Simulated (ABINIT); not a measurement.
# SnS2 (P6_3mc) in ABINIT: band structure with TB-mBJ

Aim: the band structure of SnS2 with TB-mBJ.

Everything below comes from runs of ABINIT 10.8.3 (patched build). Logs are shortened: lines on timing, memory, paths and dates and some standing lists are left out, and cuts for length are marked. The log counts tension as positive stress, the text compression.

### 1 The structure

It takes space group P6_3mc (No. 186, hexagonal). Conventional cell: a = 3.676 Å, b = 3.676 Å, c = 12.339 Å, α = 90.00°, β = 90.00°, γ = 120.00°. Around Sn (site symmetry 3m) lie 6 S at 2.58 Å. S (site symmetry 3m) is surrounded by 3 Sn at 2.58 Å. S (site symmetry 3m) has 3 Sn at 2.58 Å as nearest neighbours.

Measurements of this composition are mostly on another form, of space group No. 164.

### 2 Band structure, TB-mBJ

File run.abi:

```
ndtset 2

pp_dirpath "./"
pseudos "Sn.LDA_PW-JTH.xml, S.LDA_PW-JTH.xml"

acell 3*1.0 Angstrom
rprim
     3.6758468805     0.0000000000     0.0000000000
    -1.8379234402     3.1833767789     0.0000000000
     0.0000000000     0.0000000000    12.3389486200
ntypat 2
znucl 50 16
natom 6
typat 1 1 2 2 2 2
xcart
     3.4731719405     2.0052367543     2.9148889992
    -0.0000000003     4.0104735093    14.5735057781
     0.0000000000     0.0000000000    11.8122262832
     0.0000000000     0.0000000000     0.1536095044
    -0.0000000003     4.0104735093     5.6755107149
     3.4731719405     2.0052367543    17.3341274937

ecut 707.496042 eV
pawecutdg 48.0

ixc -208012
usekden 1
pawxcdev 0

occopt 3
tsmear 0.00183747

nstep 100
diemix 0.3
optforces 0
optstress 0

iomode 3
prtwf 0
prteig 0
prtebands 0
prtden1 1
prtkden1 1

kptopt1 1
ngkpt1 5 5 2
nshiftk1 1
shiftk1 0.0 0.0 0.0
nband1 32
tolvrs1 1.0e-7

iscf2 -2
getden2 1
getkden2 1
nband2 38
nbdbuf2 4
tolwfr2 1.0e-11
kptopt2 -7
ndivsm2 5
prteig2 1
prtvol2 -3
kptbounds2
     0.0000000000     0.0000000000     0.0000000000
     0.5000000000     0.0000000000     0.0000000000
     0.3333333333     0.3333333333     0.0000000000
     0.0000000000     0.0000000000     0.0000000000
     0.0000000000     0.0000000000     0.5000000000
     0.5000000000     0.0000000000     0.5000000000
     0.3333333333     0.3333333333     0.5000000000
     0.0000000000     0.0000000000     0.5000000000
```

Potentials or basis: JTH PAW LDA v2.0.

Started as:

```bash
mpirun --bind-to none -np 4 abinit run.abi > log 2>&1
```

run.abo:

```text
.Version 10.8.3 of ABINIT
 DATASET    1 : space group P6_3 m c (#186); Bravais hP (primitive hexag.)
================================================================================
 Values of the parameters that define the memory need for DATASET  1.
     intxc =       0    ionmov =       0      iscf =       7    lmnmax =      18
     lnmax =       6     mgfft =     108  mpssoang =       3    mqgrid =    7273
     natom =       6  nloc_mem =       2    nspden =       1   nspinor =       1
    nsppol =       1      nsym =      12    n1xccc =       1    ntypat =       2
    occopt =       3   xclevel =       2
       mpw =        6196          nfft =      110592          nkpt =          10
Pmy_natom=         2
 PAW method is used; the additional fine FFT grid is defined by:
   mgfftf=       150    nfftf =    303750
================================================================================
================================================================================

 DATASET    2 : space group P6_3 m c (#186); Bravais hP (primitive hexag.)
================================================================================
 Values of the parameters that define the memory need for DATASET  2.
     intxc =       0    ionmov =       0      iscf =      -2    lmnmax =      18
     lnmax =       6     mgfft =     108  mpssoang =       3    mqgrid =    7273
     natom =       6  nloc_mem =       2    nspden =       1   nspinor =       1
    nsppol =       1      nsym =      12    n1xccc =       1    ntypat =       2
    occopt =       3   xclevel =       2
       mpw =        6216          nfft =      110592          nkpt =         110
Pmy_natom=         2
 PAW method is used; the additional fine FFT grid is defined by:
   mgfftf=       150    nfftf =    303750
================================================================================
================================================================================

--------------------------------------------------------------------------------
------------- Echo of variables that govern the present computation ------------
--------------------------------------------------------------------------------
 -outvars: echo values of preprocessed input variables --------
            acell      1.8897261259E+00  1.8897261259E+00  1.8897261259E+00 Bohr
              amu      1.18710000E+02  3.20660000E+01
           diemix      3.00000000E-01
             ecut      2.60000000E+01 Hartree
           getden1          0
           getden2          1
          getkden1          0
          getkden2          1
             iscf1          7
             iscf2         -2
              ixc     -208012
           jdtset        1    2
           kptopt1          1
           kptopt2         -7
         kptrlatt        5    0    0      0    5    0      0    0    2
          kptrlen1     3.47317194E+01
          kptrlen2     3.00000000E+01
            natom           6
            nband1         32
            nband2         38
           nbdbuf1          0
           nbdbuf2          4
           ndtset           2
           ndivsm1          0
           ndivsm2          5
            ngfft          32      32     108
          ngfftdg          45      45     150
             nkpt1         10
             nkpt2        110
            nstep         100
             nsym          12
           ntypat           2
           occopt           3
        optforces           0
        optstress           0
        pawecutdg      4.80000000E+01 Hartree
         pawxcdev           0
        prtebands           0
           prteig1          0
           prteig2          1
          prtkden           1
           prtvol1          0
           prtvol2         -3
            prtwf           0
            rprim      3.6758468805E+00  0.0000000000E+00  0.0000000000E+00
                      -1.8379234402E+00  3.1833767789E+00  0.0000000000E+00
                       0.0000000000E+00  0.0000000000E+00  1.2338948620E+01
           shiftk1     0.00000000E+00  0.00000000E+00  0.00000000E+00
           shiftk2     5.00000000E-01  5.00000000E-01  5.00000000E-01
          spgroup         186
           tolvrs1     1.00000000E-07
           tolvrs2     0.00000000E+00
           tolwfr1     0.00000000E+00
           tolwfr2     1.00000000E-11
           tsmear      1.83747000E-03 Hartree
            typat      1  1  2  2  2  2
          usekden           1
           useylm           1
           xangst      1.8379234396E+00  1.0611255919E+00  1.5424928255E+00
                      -5.8930260875E-10  2.1222511848E+00  7.7119671355E+00
                      -6.2263582862E-10 -1.0836207040E-09  6.2507609549E+00
[... 1698 lines left out ...]
  3.75E-12  9.18E-12  2.93E-12  5.30E-12  3.86E-12  8.85E-12  6.41E-12  6.22E-12
  3.41E-12  6.13E-12  5.64E-12  5.41E-12  2.98E-12  5.90E-12  3.81E-12  3.83E-12
  9.18E-12  8.18E-12  8.93E-06  8.92E-05  5.26E-09  4.90E-08
 -6.3785E-01 -6.3785E-01 -6.3785E-01 -6.3785E-01 -6.3506E-01 -6.3506E-01
 -6.3448E-01 -6.3448E-01 -6.3448E-01 -6.3448E-01 -3.5383E-01 -3.5383E-01
 -2.9196E-01 -2.9196E-01 -2.5748E-02 -2.5748E-02  1.1454E-01  1.1454E-01
  1.1794E-01  1.1794E-01  1.1794E-01  1.1794E-01  1.3204E-01  1.3204E-01
  1.3204E-01  1.3204E-01  2.5867E-01  2.5867E-01  3.1038E-01  3.1038E-01
  3.6040E-01  3.6040E-01  3.6040E-01  3.6040E-01  4.8549E-01  4.8843E-01
  4.9047E-01  4.9047E-01

Result for kinetic energy density :

--------------------------------------------------------------------------------
 Total kinetic energy density [Ha/Bohr^3]
)     Maximum=    8.7759E-01  at reduced coord.    0.3333    0.6667    0.6533
)     Minimum=    3.3472E-04  at reduced coord.    0.6667    0.3333    0.3867
   Integrated=    4.1231E+01
--------------------------------------------------------------------------------

--- !ResultsGS
iteration_state: {dtset: 2, }
comment   : Summary of ground state results
lattice_vectors:
- [  6.9463439,   0.0000000,   0.0000000, ]
- [ -3.4731719,   6.0157103,   0.0000000, ]
- [  0.0000000,   0.0000000,  23.3172336, ]
lattice_lengths: [   6.94634,    6.94634,   23.31723, ]
lattice_angles: [ 90.000,  90.000, 120.000, ] # degrees, (23, 13, 12)
lattice_volume:   9.7436172E+02
convergence: {deltae:  0.000E+00, res2:  0.000E+00, residm:  1.000E-11, diffor:  0.000E+00, }
etotal    :  -1.45150746E+02
entropy   :   0.00000000E+00
fermie    :   1.81472895E-01
cartesian_stress_tensor: null
pressure_GPa: null
xred      :
- [  6.6667E-01,   3.3333E-01,   1.2501E-01, Sn]
- [  3.3333E-01,   6.6667E-01,   6.2501E-01, Sn]
- [ -3.3959E-10,  -3.4040E-10,   5.0659E-01,  S]
- [ -3.3959E-10,  -3.4040E-10,   6.5878E-03,  S]
- [  3.3333E-01,   6.6667E-01,   2.4340E-01,  S]
- [  6.6667E-01,   3.3333E-01,   7.4340E-01,  S]
cartesian_forces: null
force_length_stats: {min: null, max: null, mean: null, }
...

 Integrated electronic density in atomic spheres:
 ------------------------------------------------
 Atom  Sphere_radius  Integrated_density
    1        2.51086         11.78133093
    2        2.51086         11.78133093
    3        1.90380          3.59467041
    4        1.90380          3.59467041
    5        1.90380          3.58966332
    6        1.90380          3.58966332

================================================================================

 ----iterations are completed or convergence reached----

 Mean square residual over all n,k,spin=   63.229E-13; max=  10.000E-12
 reduced coordinates (array xred) for    6 atoms
       0.666666666327      0.333333332993      0.125010069578
       0.333333332994      0.666666666326      0.625010069578
      -0.000000000340     -0.000000000340      0.506587809658
      -0.000000000340     -0.000000000340      0.006587809658
       0.333333332994      0.666666666326      0.243404119496
       0.666666666327      0.333333332993      0.743404119496

 cartesian coordinates (angstrom) at end:
    1      1.83792343964403     1.06112559188305     1.54249282550182
    2     -0.00000000058930     2.12225118484971     7.71196713550183
    3     -0.00000000062264    -0.00000000108362     6.25076095488476
    4     -0.00000000062264    -0.00000000108362     0.08128664488476
    5     -0.00000000058930     2.12225118484971     3.00335092435668
    6      1.83792343964403     1.06112559188305     9.17282523435668
 length scales=  1.889726125908  1.889726125908  1.889726125908 bohr
              =  1.000000000000  1.000000000000  1.000000000000 angstroms
 Eigenvalues (hartree) for nkpt= 110  k points:
 kpt#   1, nband= 38, wtk=  1.00000, kpt=  0.0000  0.0000  0.0000 (reduced coord)
  -0.63785   -0.63785   -0.63785   -0.63785   -0.63506   -0.63505   -0.63448   -0.63448
  -0.63448   -0.63448   -0.35531   -0.35221   -0.29521   -0.28878   -0.03636   -0.01268
   0.09283    0.11700    0.11700    0.11905    0.11905    0.13076    0.13076    0.13314
   0.13314    0.13677    0.24398    0.27011    0.30874    0.31219    0.35905    0.35905
   0.36174    0.36174    0.48203    0.48873    0.48925    0.49210
 kpt#   2, nband= 38, wtk=  1.00000, kpt=  0.0263  0.0000  0.0000 (reduced coord)
  -0.63787   -0.63787   -0.63784   -0.63784   -0.63505   -0.63504   -0.63449   -0.63448
  -0.63448   -0.63447   -0.35504   -0.35194   -0.29501   -0.28858   -0.03633   -0.01288
   0.09294    0.11510    0.11600    0.11661    0.11808    0.12997    0.13120    0.13240
   0.13361    0.13680    0.24537    0.27051    0.31024    0.31369    0.35943    0.35969
   0.36128    0.36241    0.48257    0.48775    0.48976    0.49208
 kpt#   3, nband= 38, wtk=  1.00000, kpt=  0.0526  0.0000  0.0000 (reduced coord)
  -0.63792   -0.63792   -0.63782   -0.63781   -0.63502   -0.63501   -0.63450   -0.63450
  -0.63447   -0.63446   -0.35424   -0.35114   -0.29440   -0.28801   -0.03627   -0.01352
   0.09318    0.10961    0.11040    0.11337    0.11552    0.12755    0.12986    0.13215
   0.13470    0.13686    0.24912    0.27149    0.31446    0.31788    0.36013    0.36082
[... 629 lines left out ...]
   0.13311    0.13311    0.26171    0.26171    0.31606    0.31606    0.36033    0.36033
   0.36305    0.36305    0.47927    0.48003    0.49009    0.49085
 kpt# 109, nband= 38, wtk=  1.00000, kpt=  0.0152  0.0152  0.5000 (reduced coord)
  -0.63787   -0.63787   -0.63785   -0.63785   -0.63505   -0.63505   -0.63449   -0.63449
  -0.63448   -0.63448   -0.35356   -0.35356   -0.29176   -0.29176   -0.02581   -0.02581
   0.11263    0.11263    0.11689    0.11689    0.11785    0.11785    0.13134    0.13134
   0.13245    0.13245    0.25950    0.25950    0.31187    0.31187    0.36034    0.36034
   0.36106    0.36106    0.48409    0.48886    0.49071    0.49093
 kpt# 110, nband= 38, wtk=  1.00000, kpt=  0.0000  0.0000  0.5000 (reduced coord)
  -0.63785   -0.63785   -0.63785   -0.63785   -0.63506   -0.63506   -0.63448   -0.63448
  -0.63448   -0.63448   -0.35383   -0.35383   -0.29196   -0.29196   -0.02575   -0.02575
   0.11454    0.11454    0.11794    0.11794    0.11794    0.11794    0.13204    0.13204
   0.13204    0.13204    0.25867    0.25867    0.31038    0.31038    0.36040    0.36040
   0.36040    0.36040    0.48549    0.48843    0.49047    0.49047

== END DATASET(S) ==============================================================
================================================================================

 -outvars: echo values of variables after computation  --------
            acell      1.8897261259E+00  1.8897261259E+00  1.8897261259E+00 Bohr
           etotal1    -1.4515074555E+02
            fcart1     9.9999999999E+99  9.9999999999E+99  9.9999999999E+99
                       9.9999999999E+99  9.9999999999E+99  9.9999999999E+99
                       9.9999999999E+99  9.9999999999E+99  9.9999999999E+99
                       9.9999999999E+99  9.9999999999E+99  9.9999999999E+99
                       9.9999999999E+99  9.9999999999E+99  9.9999999999E+99
                       9.9999999999E+99  9.9999999999E+99  9.9999999999E+99
            rprim      3.6758468805E+00  0.0000000000E+00  0.0000000000E+00
                      -1.8379234402E+00  3.1833767789E+00  0.0000000000E+00
                       0.0000000000E+00  0.0000000000E+00  1.2338948620E+01
           strten1     9.9999999999E+99  9.9999999999E+99  9.9999999999E+99
                       9.9999999999E+99  9.9999999999E+99  9.9999999999E+99
           xangst      1.8379234396E+00  1.0611255919E+00  1.5424928255E+00
                      -5.8930260875E-10  2.1222511848E+00  7.7119671355E+00
                      -6.2263582862E-10 -1.0836207040E-09  6.2507609549E+00
                      -6.2263582862E-10 -1.0836207040E-09  8.1286644885E-02
                      -5.8930260875E-10  2.1222511848E+00  3.0033509244E+00
                       1.8379234396E+00  1.0611255919E+00  9.1728252344E+00
             xred      6.6666666633E-01  3.3333333299E-01  1.2501006958E-01
                       3.3333333299E-01  6.6666666633E-01  6.2501006958E-01
                      -3.3958556337E-10 -3.4039976393E-10  5.0658780966E-01
                      -3.3958556337E-10 -3.4039976393E-10  6.5878096577E-03
                       3.3333333299E-01  6.6666666633E-01  2.4340411950E-01
                       6.6666666633E-01  3.3333333299E-01  7.4340411950E-01
 Calculation completed.
```

Wall time 13 min (4 MPI ranks of Arm Neoverse V1, shared host); peak memory 1.2 GiB.

Results:

```
Band gap on the k mesh                                : 2.34 eV, indirect (least direct gap 2.48 eV)
Band gap along the path                               : 2.13 eV, indirect (least direct gap 2.33 eV)
Valence electrons inside the program's atomic spheres : Sn 11.78; S 3.59
```

Levels at the corners of the path, in eV from the valence-band top:
```csv
point,band 22,band 23,band 24,band 25,band 26,band 27,band 28,band 29,band 30,band 31
Γ,-0.22,-0.22,-0.16,-0.16,-0.06,2.86,3.57,4.62,4.72,5.99
M,-1.78,-0.61,-0.37,-0.26,-0.21,2.13,2.35,5.47,5.71,6.76
K,-2.94,-0.85,-0.59,-0.59,-0.29,3.28,3.28,6.47,6.87,6.87
Γ,-0.22,-0.22,-0.16,-0.16,-0.06,2.86,3.57,4.62,4.72,5.99
A,-0.57,-0.19,-0.19,-0.19,-0.19,3.26,3.26,4.67,4.67,6.03
L,-1.86,-0.48,-0.48,-0.29,-0.29,2.27,2.27,5.56,5.56,6.86
H,-2.98,-0.57,-0.57,-0.57,-0.57,3.24,3.24,6.95,6.95,6.97
A,-0.57,-0.19,-0.19,-0.19,-0.19,3.26,3.26,4.67,4.67,6.03
```

Caveat: the constant c of TB-mBJ comes from the pseudo density here, which moves gaps by up to 0.3 eV between sets of potentials; the PAW data sets were made with another functional, which shifts forces and pressure a little; spin-orbit coupling is left out, which moves the levels of the heavy elements; the mesh misses the band edges, which the band path finds closer together.
